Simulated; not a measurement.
# TiB: moving Ti off its site

TiB, F-43m, a = 4.202 Å (as given, not relaxed at this level: 112.4 GPa). The structure is a COD entry; whether it is the stable form wasn't checked. The program: PBEsol, PAW, 420 eV, Γ-centred 20×20×20 mesh on 2 atoms, Gaussian smearing 0.15 eV; no spin polarisation.

```
CELL_PARAMETERS angstrom
0.00000 2.10100 2.10100
2.10100 0.00000 2.10100
2.10100 2.10100 0.00000
ATOMIC_POSITIONS crystal
Ti 0.75000 0.75000 0.75000
B 0.00000 0.00000 0.00000
```

Atom 1 (Ti) moves by x along the unit vector (0.577, -0.577, -0.577), with its periodic images; all else is held. y is the free energy of the cell over the start, F the force along the path summed over the moved atoms.

| x (Å) | y (meV) | F (eV/Å) |
| --- | --- | --- |
| -0.200 | 297.1 | 2.34 |
| -0.150 | 185.5 | 2.09 |
| -0.100 | ? | ? |
| -0.050 | 24.9 | 0.95 |
| 0.000 | 0.0 | 0.00 |
| 0.050 | 28.6 | -1.18 |
| 0.100 | 122.1 | -2.59 |
| 0.150 | 291.1 | -4.21 |
| 0.175 | 407.7 | -5.12 |
| 0.200 | 547.8 | -6.10 |

Q: Fit y = c2 x² + c3 x³ + c4 x⁴ to the energies of the other rows, give the force constant, and predict energy and force of the missing row.

A: Least squares on the rows shown. y = 10639 x² + 15660 x³ − 1976.0 x⁴. The force constant is 2 c2 = 21.3 eV/Å², for the cell as given, at 112.4 GPa (for all images moving together, not for a lone atom). With two atoms in a cubic cell this is the optical mode at Γ (in a metal it hangs on mesh and smearing): ω = 521.5 √(2 c2/μ) = 810 cm⁻¹ for μ = 8.82 u. The force −dy/dx at the missing row is 1.65 eV/Å (computed 1.65). At x = -0.100 the fit asked for gives 90.5 meV. The run gave 91.1 meV, so the fit is 0.6 meV too low, a small miss on the scale of the series.

Timing: 10 of the runs behind this (PBEsol single point; inputs of 2 atoms) needed 6.8 to 21 s of wall time each (median 15 s), on one thread of Arm Neoverse V2. Launch command: `dft run input.yaml --threads 1 --pin off --max-ram 2560MiB --backend cpu --events-out ev --progress --plain --runs-dir out`. The hosts were shared with other jobs. The program was a development build.
